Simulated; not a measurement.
The system is BW2.

```
W B
1.0
    -2.78400    2.78400    2.37200
     2.78400   -2.78400    2.37200
     2.78400    2.78400   -2.37200
W B
4 2
Cartesian
  0.9421 1.8419 2.3720
  1.8419 -0.9421 2.3720
  1.8419 0.9421 0.0000
  0.9421 3.7261 0.0000
  0.0000 0.0000 3.5580
  0.0000 0.0000 1.1860
```

Base run:

| Property | Result |
| --- | --- |
| Program | unnamed code |
| Functional | PBEsol |
| Potentials or basis | built-in PAW |
| Cutoff | 420 eV |
| Density cutoff | 1680 eV |
| k mesh | 5 × 5 × 5 |
| Occupations | fermi-dirac, width 0.05 eV |
| Spin | no spin polarisation |

Its results: band gap on the k mesh none (metal or under the smearing width); pressure -3.4 GPa; largest force 0.156 eV/Å.

Question: After a change of settings the same cell gave: band gap on the k mesh none (metal or under the smearing width); pressure 15.4 GPa; largest force 0.087 eV/Å. Which change was it?
A. k mesh from 5 × 5 × 5 to 7 × 7 × 7
B. functional from PBEsol to LDA
C. functional from PBEsol to BLYP
D. functional from PBEsol to r2SCAN; cutoff from 420 eV to 500 eV; density cutoff from 1680 eV to 2000 eV

Answer: C.

BLYP binds less tightly than PBEsol, so the same cell stands under more pressure.

Caveats: the PAW data sets come from PBE, with cores solved anew for the run's functional, which leaves a small shift of forces and pressure; the potentials were made for another functional, which shifts forces and pressure (some runs).

Not every run made on this cell is shown here.

Wall times with 6 atoms in the input: PBEsol single point, 7.1 s on one thread; PBEsol band structure, 12 s on 2 threads; BLYP band structure, 12 s on 2 threads; LDA band structure, 19 s on 2 threads; r2SCAN band structure, 38 s on 2 threads. They ran on Arm Neoverse N1 or Intel Xeon at 2.3 GHz. Each time covers all that its run computed. The hosts were shared with other jobs. The program was a development build.
